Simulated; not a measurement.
The system is ZrO2.

```
Zr O
1.0
     0.00000    2.54507    2.54507
     2.54507    0.00000    2.54507
     2.54507    2.54507    0.00000
Zr O
1 2
Direct
  0.00000 0.00000 0.00000
  0.75000 0.75000 0.75000
  0.25000 0.25000 0.25000
```

Measurements of this composition are mostly on another form, of space group No. 14.

Base run:

* Program: an electronic-structure code
* Functional: LDA
* Potentials or basis: all-electron LAPW, scalar-relativistic
* Cutoff: 289 eV (chosen from the basis error)
* Basis error allowed: 0.002 eV/atom
* k mesh: 9 × 9 × 9
* Occupations: fermi-dirac, width 0.05 eV
* Spin: no spin polarisation

Its results: band gap on the k mesh 3.30 eV, indirect (least direct gap 3.79 eV); pressure -9.4 GPa.

Question: The run is repeated on the same cell with these changes: functional from LDA to PBEsol. What comes out?

Answer: Band gap on the k mesh 3.34 eV, indirect (least direct gap 3.83 eV); pressure -3.8 GPa.

PBEsol binds less tightly than LDA, so the same cell stands under more pressure.

A k mesh can miss the band edges.

Wall time of the runs with 3 atoms in the input: PBEsol band structure, 8.6 s; LDA band structure, 8.7 s. They ran on 2 threads of Arm Neoverse V2. This isn't a like-for-like benchmark. The hosts were shared with other jobs. The program was a development build.
